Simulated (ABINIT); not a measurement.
YS:

```
Y S
1.0
     0.00000    2.74365    2.74365
     2.74365    0.00000    2.74365
     2.74365    2.74365    0.00000
Y S
1 1
Direct
  0.50000 0.50000 0.50000
  0.00000 0.00000 0.00000
```

```yaml
Program: ABINIT 10.8.3 (patched build)
Task: relaxation of cell and atoms
Functional: LDA
Potentials_or_basis: PseudoDojo NC SR LDA v0.4.1 standard
Cutoff: 980 eV
k_mesh: 6 × 6 × 6
Occupations: fermi-dirac, width 0.05 eV
Spin: no spin polarisation
```

At the start: pressure -4.0 GPa; volume 20.65 Å³/atom.

Q: How do energy, volume and symmetry change on relaxing?

A: Over 5 steps the energy falls by 10.1 meV/atom and the volume is 19.87 Å³/atom (-3.8 %); space group Fm-3m (No. 225, to 0.05 Å).

Step by step:
```tsv
step	energy change (eV)	largest force (eV/Å)	pressure (GPa)	volume (Å³)
1	0.0000	0.0000	-3.96	41.31
2	-0.0105	0.0000	-2.80	40.81
3	-0.0201	0.0000	0.16	39.67
4	-0.0202	0.0000	-0.01	39.73
5	-0.0202	0.0000	0.00	39.73
```

Final structure:
```
Y S
1.0
     0.00000    2.70831    2.70831
     2.70831    0.00000    2.70831
     2.70831    2.70831    0.00000
Y S
1 1
Direct
  0.50000 0.50000 0.50000
  0.00000 0.00000 0.00000
```

Run time: the LDA cell relaxation behind this (2 atoms in its input) needed 1.8 min on one thread of Arm Neoverse V1. Launch command: `abinit run.abi > log 2>&1`. The host was shared, so the time is rough.
